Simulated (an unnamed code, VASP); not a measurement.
**AlN in VASP and in the unnamed code**

```xyz
4
Lattice="3.1323 0.0000 0.0000 -1.5662 2.7127 0.0000 0.0000 0.0000 5.0234" Properties=species:S:1:pos:R:3 pbc="T T T"
Al    1.5662    0.9042    2.4961
Al    0.0000    1.8085   -0.0156
N     1.5662    0.9042    4.4111
N     0.0000    1.8085    1.8994
```

Alike in both runs: functional PBE; k mesh 6 × 6 × 4; occupations gaussian, width 0.1 eV; no spin polarisation.

The unnamed code relaxed the structure, and its values are those at the end. VASP's run is a single point on that final structure, the one shown.

|  | VASP | unnamed code |
| --- | --- | --- |
| version | VASP 6.6.1 | unnamed code |
| potentials or method | VASP PAW PBE potentials, release 64 (Al, N) | scalar-relativistic, plane waves, PAW |
| plane-wave cutoff (eV) | 520 | 420 |
| valence electrons in the cell | 16 | 16 |

|  | VASP | unnamed code | unnamed code less VASP |
| --- | --- | --- | --- |
| gap on the k mesh at the Fermi level (eV) | 4.03 | 4.02 | -0.009 |
| least direct gap on the mesh (eV) | 4.03 | 4.02 | -0.009 |
| pressure (GPa) | -0.7 | -0.5 | +0.27 |
| rms of the force components (eV/Å) | 0.009 | 0.009 | +0.0003 |

Time and hardware:

|  | VASP | unnamed code |
| --- | --- | --- |
| wall time | not given | 7 s |
| run on | 1 core | 1 thread |
| processor | Intel Xeon 6975P-C (Granite Rapids) | Arm Neoverse V1 |
| launch command | `mpirun -np 1 vasp_std > vasp.out` | `dft run input.yaml --threads 1 --pin off --max-ram 2560MiB --backend cpu --events-out ev --progress --plain --runs-dir out` |

Each time is that of a single run on a shared host, so it is rough. The unnamed code's time covers its whole relaxation, of 5 steps. The unnamed code was a development build.
